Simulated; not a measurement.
A plane-wave DFT run (scalar-relativistic PAW potentials unless the input names others): input and command.

```yaml
crystal:
  lattice:
    - [3.86807958, 0.0, 0.0]
    - [0.0, 3.86807958, 0.0]
    - [0.0, 0.0, 3.86807958]
  atoms:
    - { symbol: Sc, position: [0.0, 0.0, 0.0] }
    - { symbol: Pt, position: [0.0, 0.5, 0.5] }
    - { symbol: Pt, position: [0.5, 0.0, 0.5] }
    - { symbol: Pt, position: [0.5, 0.5, 0.0] }
basis:
  ecutwfc: 420
kpoints:
  mp_grid: { grid: [10, 10, 10] }
hamiltonian:
  xc: pbe
scf:
  occupations: { method: gaussian, width: 0.1 }
  algorithm: density_mixing
output:
  forces: true
  eigenvalues: true
  stress: true
```

```bash
dft run input.yaml --threads 1 --pin off --max-ram 1331MiB --backend cpu --events-out ev --progress --plain --runs-dir out
```

Abridged log:
```
Basis set: ecut = 420 eV, 1141 PW (Γ), exchange–correlation on 54×54×54 points (8 copies of the dense FFT grid, shifted against one another)
Bands: 39, of which v1, the nominal top of the filled ones, is band 33 counted from 1 (32 counted from 0)
Symmetry: 48 space group operations
k-points: 56 of 1000
SCF iter   1: F=—  HF=-39708.559195 eV  |F-HF|=—  |Δ(HF+E_count)|=         —  Δρ=4.30e-3  dr2=1.64e-2  ethr=1.77e-3  ⟨swp⟩=5.1  Hψ=6917  notcnv=0
SCF iter   2: F=—  HF=-39708.560004 eV  |F-HF|=—  |Δ(HF+E_count)|=   8.09e-4  Δρ=1.95e-3  dr2=2.36e-3  ethr=2.52e-5  ⟨swp⟩=2.0  Hψ=3223  notcnv=0
SCF iter   3: F=—  HF=-39708.559893 eV  |F-HF|=—  |Δ(HF+E_count)|=   1.11e-4  Δρ=7.99e-4  dr2=4.43e-4  ethr=3.63e-6  ⟨swp⟩=1.5  Hψ=2200  notcnv=0
SCF iter   4: F=—  HF=-39708.559822 eV  |F-HF|=—  |Δ(HF+E_count)|=   7.12e-5  Δρ=1.59e-4  dr2=1.71e-5  ethr=6.82e-7  ⟨swp⟩=2.0  Hψ=2987  notcnv=0
SCF iter   5: F=—  HF=-39708.559750 eV  |F-HF|=—  |Δ(HF+E_count)|=   7.16e-5  Δρ=4.36e-5  dr2=1.32e-6  ethr=2.63e-8  ⟨swp⟩=2.0  Hψ=2993  notcnv=0
SCF iter   6: F=-39708.559750 eV  HF=-39708.559750 eV  |F-HF|=1.43e-8  |Δ(HF+E_count)|=   1.35e-7  Δρ=9.65e-6  dr2=5.24e-8  ethr=1.54e-10  ⟨swp⟩=6.0  Hψ=8523  notcnv=0
SCF 1 converged in 6 iterations: F = -39708.559750 eV  dr2 = 5.24e-8
SCF converged after 6 iterations
Free energy (F): -39708.559750 eV
Harris-Foulkes:  -39708.559750 eV  (|F-HF|=1.43e-8)
Internal energy: -39708.549125 eV  (E = F + TS)
E sigma→0 (E₀):  -39708.554437 eV
Entropy (-TS):   -0.010625 eV (-2.656 meV/atom)
Fermi energy:    22.700833 eV
--- Forces (eV/Å), atoms counted from 1 ---
  atom   1  Sc     0.00000000     0.00000000     0.00000000
  atom   2  Pt     0.00000000     0.00000000     0.00000000
  atom   3  Pt     0.00000000     0.00000000     0.00000000
  atom   4  Pt     0.00000000     0.00000000     0.00000000
--- Stress (GPa, compression-positive) ---
       27.178943       0.000000       0.000000
        0.000000      27.178943       0.000000
        0.000000       0.000000      27.178943
  P = ⅓ Tr σ = 27.1789 GPa (271.789 kbar)
```

Apart from outputs and empty bands, the input differs from a reference run on usual settings in scf.algorithm: not typed → "density_mixing". The reference, at the same geometry (not necessarily relaxed), gave pressure 27.18 GPa, largest force 0.000 eV/Å, no gap on the mesh. This run converged in 6 SCF iterations (reference: 6) with an energy at zero smearing within 0.01 meV/atom of the reference's, pressure 27.18 GPa, largest force 0.000 eV/Å, no gap on the mesh.

Timing: two timed runs behind this (inputs of 4 atoms) took 11 s of wall time each, on one thread (processor not recorded). Among them: PBE single point, 11 s. The program was a development build.
